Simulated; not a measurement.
KMnF3: experiment and calculation

**Measured values to compare with.**

From a printed reference work, data compilation, for a bulk crystal of KMnF3 at 298 K: lattice constant a 4.19 Å.

A printed reference work, monograph reports, for a bulk crystal of KMnF3: high-frequency dielectric constant 2.1.

The runs below are set against these values where they give the same quantity.

Method: DFT r2SCAN, scalar-relativistic, plane waves, PAW.

Plane waves to 500 eV, a k mesh through Γ of 8×8×8 on the computed 5-atom cell and Gaussian smearing (0.02 eV); collinear spin from starting moments 0 4.65 0 0 0 μB.

Relaxed structure, symmetry kept:

```cif
data_structure
_symmetry_space_group_name_H-M 'Pm-3m'
_symmetry_Int_Tables_number 221
_cell_length_a 4.1869
_cell_length_b 4.1869
_cell_length_c 4.1869
_cell_angle_alpha 90.000
_cell_angle_beta 90.000
_cell_angle_gamma 90.000
_cell_volume 73.40
loop_
_atom_site_label
_atom_site_type_symbol
_atom_site_symmetry_multiplicity
_atom_site_Wyckoff_symbol
_atom_site_fract_x
_atom_site_fract_y
_atom_site_fract_z
_atom_site_occupancy
K1 K 1 b 0.50000 0.50000 0.50000 1
Mn1 Mn 1 a 0.00000 0.00000 0.00000 1
F1 F 3 d 0.50000 0.00000 0.00000 1
```

| Item | Value |
| --- | --- |
| Space group | Pm-3m (No. 221) |
| Volume per atom | 99.1 bohr³ |
| Formation energy from the elements' standard states (uncorrected) | -3.011 eV/atom |
| Generalised Kohn–Sham band gap | 2.02 eV, indirect from R to Γ |
| Löwdin character of the top 1 eV of the valence band | Mn 3d 72 %, F 2p 26 % |
| Löwdin character of the lowest 1 eV of the conduction band | Mn 3d 73 %, K 4s 13 % |
| Electron masses at the edge by Cartesian direction of the standard setting (m_e; degenerate bands sorted by energy; no spin-orbit coupling) | x: 0.51; y: 0.51; z: 0.51 |
| Hole masses at the edge by Cartesian direction of the standard setting (m_e; degenerate bands sorted by energy; no spin-orbit coupling) | x: over 30, 0.58; y: over 30, 0.58; z: over 30, 0.58 |
| Bulk modulus | 72 GPa |
| Its pressure derivative | 4.6 |
| Electronic dielectric constant xx, yy, zz of the standard setting (independent particles) | 2.3, 2.3, 2.3 |
| Bader charges (e) | K (1 in the cell) 0.90, Mn (1 in the cell) 1.63, F (3 in the cell) -0.84 |
| Total moment | 5.00 μB per cell |
| Site moments (μB; atoms counted from 1 over the whole cell) | Mn (atom 2) 4.23, F (atom 3) 0.07, F (atom 4) 0.07, F (atom 5) 0.07 |

The state reached may not be the lowest one.

Only this magnetic start was tried.

Measured lattice constant a of KMnF3: 4.19 Å (298 K; a printed reference work, data compilation). This calculation gives 4.187 Å (-0.1 %). The measured value has few digits, which limits the comparison. The calculation is for 0 K without zero-point motion. Against the measured high-frequency dielectric constant of KMnF3, 2.1 (a printed reference work, monograph), the calculated 2.27 is off by +8.2 %. Local fields are left out. The calculated magnetic order may not be the real one, and cell, gap and energy hang on it, so these differences aren't the functional's alone.

Symmetry holds off the tilts and polar distortions that many cubic perovskites undergo.

Timing: 12 of the runs behind this took 10 s to 5.1 min of wall time each (median 69 s), on 1 to 8 threads of Arm Neoverse V2 or Intel Xeon at 2.5 GHz (Skylake/Cascade Lake), where recorded. For example: r2SCAN single point (4 runs), 63 to 76 s each on one thread; r2SCAN cell relaxation, 1.9 min on one thread. This isn't a like-for-like benchmark. Some hosts were shared with other jobs. The program was a development build.
